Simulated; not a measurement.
# CoTe2 (Pnnm): from the first guess to the electronic structure, part 2 of 2

Aim: bring CoTe2 (Pnnm) to zero pressure, then compute its bands, density of states and charges.

DFT PBE, scalar-relativistic, plane waves, PAW. Earlier steps stand in the parts before. Spin polarisation is switched off on purpose; where the compound carries moments, volume, stiffness and gap are then not the real material's.

### Step 4. The electronic structure

Input file input.yaml:

```yaml
crystal:
  lattice:
    - [5.349874368, 0.0, 0.0]
    - [0.0, 6.2933405557, 0.0]
    - [0.0, 0.0, 3.9221753081]
  atoms:
    - { symbol: Co, position: [0.0, 0.0, 0.0] }
    - { symbol: Co, position: [0.5, 0.5, 0.5] }
    - { symbol: Te, position: [0.228985818, 0.3617734545, 0.0] }
    - { symbol: Te, position: [0.271014182, 0.8617734545, 0.5] }
    - { symbol: Te, position: [0.771014182, 0.6382265455, 0.0] }
    - { symbol: Te, position: [0.728985818, 0.1382265455, 0.5] }
basis:
  ecutwfc: 420
  ecutrho_ratio: 4
kpoints:
  mp_grid: { grid: [6, 6, 8] }
  band_path:
    path:
      - [[0.0, 0.0, 0.0], [0.5, 0.0, 0.0], [0.5, 0.5, 0.0], [0.0, 0.5, 0.0], [0.0, 0.0, 0.0], [0.0, 0.0, 0.5], [0.5, 0.0, 0.5], [0.5, 0.5, 0.5], [0.0, 0.5, 0.5], [0.0, 0.0, 0.5]]
      - [[0.5, 0.0, 0.0], [0.5, 0.0, 0.5]]
      - [[0.0, 0.5, 0.0], [0.0, 0.5, 0.5]]
      - [[0.5, 0.5, 0.0], [0.5, 0.5, 0.5]]
    npoints: 14
hamiltonian:
  xc: pbe
scf:
  occupations: { method: gaussian, width: 0.05 }
  n_extra_bands: 23
output:
  forces: true
  stress: true
  eigenvalues: true
  populations: true
  dos: { projected: true, de: 0.02, nscf_kmesh: { grid: [9, 9, 12] } }
  bader: true
```

On the command line:

```sh
$ dft run input.yaml --threads 2 --pin off --max-ram 5120MiB --backend cpu --events-out ev --progress --plain --runs-dir out
```

What it wrote:

```text
Warning: RAYON_NUM_THREADS=2 ignored (pool sized by the plan → 2); use --threads N
scf.n_extra_bands = 23 over 49 filled bands (N_el = 98.0): the run solves 72 bands
Engine: dft, aarch64-unknown-linux-gnu
Pseudopotentials: kind: paw
Pseudopotential: Co, paw, valence charge 17, recommended cutoff 420 eV (normal), Co.paw
Pseudopotential: Te, paw, valence charge 16, recommended cutoff 420 eV (normal), Te.paw
Functional definition: PBE
  parameter kappa = 0.804
  parameter beta = 0.06672455060314922
  exchange = pbe_x(kappa = kappa, mu = beta*pi^2/3)
  correlation = pbe_c(beta = beta)
Crystal: 6 atoms, lattice volume = 132.054 Å³
Basis set: ecut = 420 eV, 2585 PW (Γ), exchange–correlation on 72×90×54 points (8 copies of the dense FFT grid, shifted against one another)
Bands: 72, of which v1, the nominal top of the filled ones, is band 49 counted from 1 (48 counted from 0)
Symmetry: 8 space group operations
Space group: Pnnm (ITA 58), of the structure as read, at distance tolerance 5.1e-5 Å
k-points: 80 of 288
Non-local potential: Co, projectors of the file, l = 0: 3, l = 1: 2, l = 2: 3, l = 3: 1
Non-local potential: Te, projectors of the file, l = 0: 2, l = 1: 2, l = 2: 2, l = 3: 2
PAW form: soft (Blöchl's): semilocal exchange-correlation on the pseudo side does not see the compensation charge
PAW one-centre angular grid: Co, 590 points (default); XC on 64 Gauss nodes
PAW one-centre angular grid: Te, 590 points (default); XC on 64 Gauss nodes
Initial density: superposition of atomic densities (neutral atoms: chi_scale 0, normalization atom), corrected by the library's trained network
Initial wavefunctions: pseudopotential atomic-orbital guess
Functional: x = pbe(κ = 0.804, μ = 0.2195149727645171), c = pbe(β = 0.06672455060314922)
SCF iter   1: F=—  HF=-38173.146900 eV  |F-HF|=—  |Δ(HF+E_count)|=         —  Δρ=7.76e-3  dr2=2.88e-2  ethr=1.77e-3  ⟨swp⟩=5.7  Hψ=22800  notcnv=0  defer=864
preconditioner: auto → Kerker (q_TF=auto, 2.596 Å⁻¹)  [metal: Δε(μ)=0.001 eV  Ē_g=11.491 eV  σ=0.050 eV  W_gap=0.01  n_scr=42 (ndim 8)  ℏωp=20.9 eV  f_vac=0.008  D(μ)=8.18/eV (n_scr^D=74)]
SCF iter   2: F=—  HF=-38173.141527 eV  |F-HF|=—  |Δ(HF+E_count)|=   5.37e-3  Δρ=2.72e-3  dr2=5.43e-3  ethr=2.94e-5  ⟨swp⟩=2.0  Hψ=8396  notcnv=0  defer=1042
SCF iter   3: F=—  HF=-38173.141627 eV  |F-HF|=—  |Δ(HF+E_count)|=   9.96e-5  Δρ=8.22e-4  dr2=7.66e-4  ethr=5.54e-6  ⟨swp⟩=1.0  Hψ=4359  notcnv=0  defer=1042
SCF iter   4: F=—  HF=-38173.141738 eV  |F-HF|=—  |Δ(HF+E_count)|=   1.11e-4  Δρ=1.54e-4  dr2=2.50e-5  ethr=7.81e-7  ⟨swp⟩=1.6  Hψ=4808  notcnv=0  defer=1042
SCF iter   5: F=—  HF=-38173.141691 eV  |F-HF|=—  |Δ(HF+E_count)|=   4.67e-5  Δρ=5.51e-5  dr2=3.58e-6  ethr=2.55e-8  ⟨swp⟩=2.0  Hψ=8230  notcnv=0  defer=1042
SCF iter   6: F=—  HF=-38173.141692 eV  |F-HF|=—  |Δ(HF+E_count)|=   1.22e-6  Δρ=1.78e-5  dr2=5.38e-7  ethr=3.65e-9  ⟨swp⟩=2.0  Hψ=5918  notcnv=0  defer=1042
SCF iter   7: F=—  HF=-38173.141692 eV  |F-HF|=—  |Δ(HF+E_count)|=   1.65e-7  Δρ=1.08e-5  dr2=1.78e-7  ethr=1.02e-10  ⟨swp⟩=13.4  Hψ=35694  notcnv=0
SCF iter   8: F=-38173.141692 eV  HF=-38173.141692 eV  |F-HF|=1.19e-8  |Δ(HF+E_count)|=   2.92e-8  Δρ=3.99e-6  dr2=2.88e-8  ethr=1.02e-10  ⟨swp⟩=4.2  Hψ=16064  notcnv=0
SCF 1 converged in 8 iterations: F = -38173.141692 eV  dr2 = 2.88e-8
NSCF: frozen V_eff on 172 k-points
NSCF: frozen V_eff on 175 k-points
SCF converged after 8 iterations
Free energy (F): -38173.141692 eV
Harris-Foulkes:  -38173.141692 eV  (|F-HF|=1.19e-8)
Internal energy: -38173.131762 eV  (E = F + TS)
E sigma→0 (E₀):  -38173.136727 eV
Entropy (-TS):   -0.009931 eV (-1.655 meV/atom)
Fermi energy:    13.212608 eV
--- Per-component energies (eV) ---
  E_band       = -1479.716528
  E_kinetic    = 1633.708867
  E_local      = -11776.697087  (includes V_loc(G=0)·N_el)
  E_nonlocal   = -322.141692
  E_hartree    = 6161.950386
  E_xc         = -815.744495
  E_vxc        = -828.032932  (∫ρ·V_xc dr)
  E_paw        = -21687.460901  (= ΣΔE_a)
  E_vpaw       = -2510.462994  (= ΣTr[D̂ρ^β])
  E_aug_tail   = -0.000634  (compensation charges beyond the density's cutoff)
  E_ewald      = -11366.746206
  E_smearing   = -0.009931  (= −TS)
  E_closure    = 0.000000  (closes the sum)
  Σ components = -38173.141692   (vs F -38173.141692, Δ=0.00e0)
--- Forces (eV/Å), atoms counted from 1 ---
  atom   1  Co    -0.00000000     0.00000000     0.00000000
  atom   2  Co     0.00000000     0.00000000     0.00000000
  atom   3  Te    -0.00127562    -0.00002973     0.00000000
  atom   4  Te     0.00127562    -0.00002973     0.00000000
  atom   5  Te     0.00127562     0.00002973     0.00000000
  atom   6  Te    -0.00127562     0.00002973     0.00000000
  max |Σ_I F_I| component: 1.30e-18 eV/Å
--- Stress (GPa, compression-positive) ---
        0.016712       0.000000       0.000000
        0.000000       0.009285       0.000000
        0.000000       0.000000       0.030827
  P = ⅓ Tr σ = 0.0189 GPa (0.189 kbar)
--- Band table (eV; the first three rows and the last of 80) ---
  k-point 0: bands = ["-81.6021", "-81.6021", "-45.0255", "-45.0255", "-44.8950", "-44.8949", "-44.8473", "-44.8472", "-24.4792", "-24.4772", "-24.4405", "-24.4332", "-24.4279", "-24.4221", "-24.4220", "-24.4215", "-24.4143", "-24.4085", "-24.4020", "-24.3959", "-24.3556", "-24.3531", "-24.3505", "-24.3498", "-24.3429", "-24.3428", "-24.3426", "-24.3406", "-1.0527", "1.3917", "1.8339", "2.3472", "6.3565", "7.6829", "8.8502", "8.9043", "9.7411", "10.0441", "10.1095", "10.2003", "10.4079", "11.4067", "11.5864", "11.6318", "11.6898", "11.8475", "12.0599", "12.7062", "12.8984", "14.1858", "14.8783", "15.0922", "15.2476", "15.5789", "16.3270", "17.3142", "18.2605", "18.3783", "18.5048", "19.7148", "20.0153", "20.4644", "21.8386", "22.1070", "22.4318", "22.8776", "23.0907", "23.5726", "23.7395", "24.3743", "24.6018", "25.0044"]
  k-point 1: bands = ["-81.6021", "-81.6021", "-45.0255", "-45.0255", "-44.8951", "-44.8950", "-44.8473", "-44.8472", "-24.4790", "-24.4772", "-24.4402", "-24.4335", "-24.4279", "-24.4223", "-24.4219", "-24.4210", "-24.4148", "-24.4091", "-24.4016", "-24.3960", "-24.3548", "-24.3531", "-24.3502", "-24.3494", "-24.3433", "-24.3433", "-24.3421", "-24.3400", "-0.9335", "1.3892", "1.9026", "2.3856", "6.4856", "7.6717", "8.7911", "8.9427", "9.2283", "9.8791", "10.1993", "10.3113", "10.3332", "11.2682", "11.4493", "11.5736", "11.5897", "11.6714", "12.1557", "12.5587", "12.9914", "13.6851", "14.3729", "14.9731", "14.9819", "15.5367", "17.0063", "17.1209", "17.8288", "19.4291", "19.5972", "19.9181", "20.2318", "20.4676", "21.3120", "21.5386", "22.2021", "23.6127", "23.7923", "24.2450", "24.6831", "24.8223", "24.9064", "24.9820"]
  k-point 2: bands = ["-81.6021", "-81.6020", "-45.0255", "-45.0255", "-44.8953", "-44.8952", "-44.8472", "-44.8472", "-24.4785", "-24.4772", "-24.4395", "-24.4344", "-24.4276", "-24.4231", "-24.4213", "-24.4196", "-24.4159", "-24.4108", "-24.4004", "-24.3964", "-24.3528", "-24.3526", "-24.3495", "-24.3483", "-24.3453", "-24.3443", "-24.3403", "-24.3387", "-0.5895", "1.3186", "2.0869", "2.4748", "6.8281", "7.4993", "8.6602", "8.8661", "8.9860", "9.5382", "9.6344", "10.1768", "10.5498", "10.5734", "11.2751", "11.3822", "11.6252", "11.6947", "12.2018", "12.2732", "13.1687", "13.3241", "13.3345", "14.4410", "14.6129", "15.1950", "16.2741", "18.5284", "18.7344", "18.8726", "19.4755", "21.0804", "21.2113", "21.7658", "21.8532", "22.1961", "22.8429", "23.3879", "24.1544", "24.4682", "24.7625", "24.9103", "25.0430", "25.6404"]
  k-point 79: bands = ["-81.6020", "-81.6020", "-45.0255", "-45.0255", "-44.8956", "-44.8956", "-44.8472", "-44.8472", "-24.4769", "-24.4769", "-24.4426", "-24.4426", "-24.4199", "-24.4199", "-24.4190", "-24.4190", "-24.4156", "-24.4156", "-24.3995", "-24.3995", "-24.3522", "-24.3522", "-24.3461", "-24.3461", "-24.3440", "-24.3440", "-24.3394", "-24.3394", "1.2099", "1.2099", "1.7052", "1.7052", "6.6485", "6.6485", "7.0806", "7.0806", "9.9612", "9.9612", "10.4154", "10.4154", "11.1285", "11.1285", "11.3642", "11.3642", "11.8769", "11.8769", "12.0024", "12.0024", "13.5924", "13.5924", "13.9094", "13.9094", "14.2265", "14.2265", "17.5324", "17.5324", "18.0893", "18.0893", "19.2687", "19.2687", "19.4007", "19.4007", "23.6379", "23.6379", "24.6129", "24.6129", "25.2161", "25.2161", "25.5776", "25.5776", "26.4420", "26.4420"]
--- Löwdin populations: 6 sites ---
  site symbol       q [e]
     0     Co     16.7229
     1     Co     16.7229
     2     Te     15.9702
     3     Te     15.9702
     4     Te     15.9702
     5     Te     15.9702
  spilling = 0.006869 (of n_electrons = 98.000000)
--- Bader charges: 6 sites ---
  site symbol  charge [e]  shift [e]
     0     Co      0.0482     0.0089
     1     Co      0.0482     0.0089
     2     Te     -0.0241     0.0044
     3     Te     -0.0241     0.0044
     4     Te     -0.0241     0.0044
     5     Te     -0.0241     0.0044
  estimated error of the sums over rays = 3.0e-4 e
```

Run time: 2.4 min. Hardware: 2 threads of Arm Neoverse V1, shared host; peak memory 1.2 GiB.

Read off: volume 22.009 Å³/atom, pressure 0.02 GPa, a metal on this mesh.

Band energies at the corners of the path (eV from the Fermi level), the three nearest on each side:

```tsv
point	filled	empty
Γ	-1.15 -0.51 -0.31	0.97 1.67 1.88
X	-1.29 -0.91 -0.91	0.69 0.69 1.16
S	-1.34 -0.23 -0.23	1.00 1.00 1.41
Y	-1.13 -0.11 -0.11	1.45 1.45 1.95
Z	-1.41 -1.34 -1.34	0.03 0.03 0.29
U	-1.26 -0.25 -0.25	0.87 0.87 2.18
R	-1.34 -1.21 -1.21	0.38 0.38 0.70
T	-1.35 -0.61 -0.61	0.66 0.66 1.85
```

Bands that cross the Fermi level on the path (counted from 0), with the number of crossings: 48: 11, 49: 10.

The density of states, summed over windows 1 eV wide (Fermi level at zero):

```tsv
from	to	total	Te 5p	Co 3d
-7	-6	1.63	1.32	0.07
-6	-5	3.41	2.74	0.28
-5	-4	3.23	2.48	0.45
-4	-3	5.93	3.74	1.88
-3	-2	5.60	3.17	2.17
-2	-1	11.19	1.52	9.22
-1	0	2.69	0.70	1.79
0	1	5.02	2.53	2.08
1	2	4.51	2.94	1.30
2	3	0.78	0.58	0.17
3	4	0.96	0.16	0.04
4	5	2.98	0.40	0.07
5	6	3.35	0.26	0.06
```

The projection uses the shells of the potentials' files: it has no valence p orbitals on Co, so such weight is missing from the shares.

### Step 5. Outcome

What follows sums up all 2 parts. Changes of volume or cell count from the first structure of part 1.

| quantity | value |
| --- | --- |
| space group | Pnnm (No. 58) |
| conventional cell | a = 5.350 Å, b = 6.293 Å, c = 3.922 Å, α = 90.00°, β = 90.00°, γ = 90.00° |
| volume | 22.009 Å³/atom |
| pressure | 0.02 GPa |
| gap | none (metal) |
| states at the Fermi level | about 4.2 (mean within 0.5 eV; 7.1 at the level itself) per eV per cell |
| Bader charges | Co +0.05; Te -0.02 e |

**Reading.** From the first run shown, the volume went from 21.60 to 22.01 Å³/atom (+1.9 %) in one relaxation, where the pressure is zero within 0.02 GPa. There is no gap at this level of theory; the largest share of the states at the Fermi level is Co 3d (59 % of the projected weight, then Te 5p with 34 %). The Bader charges are near zero. A measured lattice constant a of CoTe2 is 5.3176 Å (293 K; “CoTe2: A quantum critical Dirac metal with strong spin fluctuations”, 2022, arxiv:2208.13334); the calculated 5.350 Å misses it by +0.6 %. The calculation is for 0 K without zero-point motion. Spin polarisation wasn't allowed in this run. Spin–orbit coupling is left out, though the cell holds Te; it can open a gap where p bands cross.
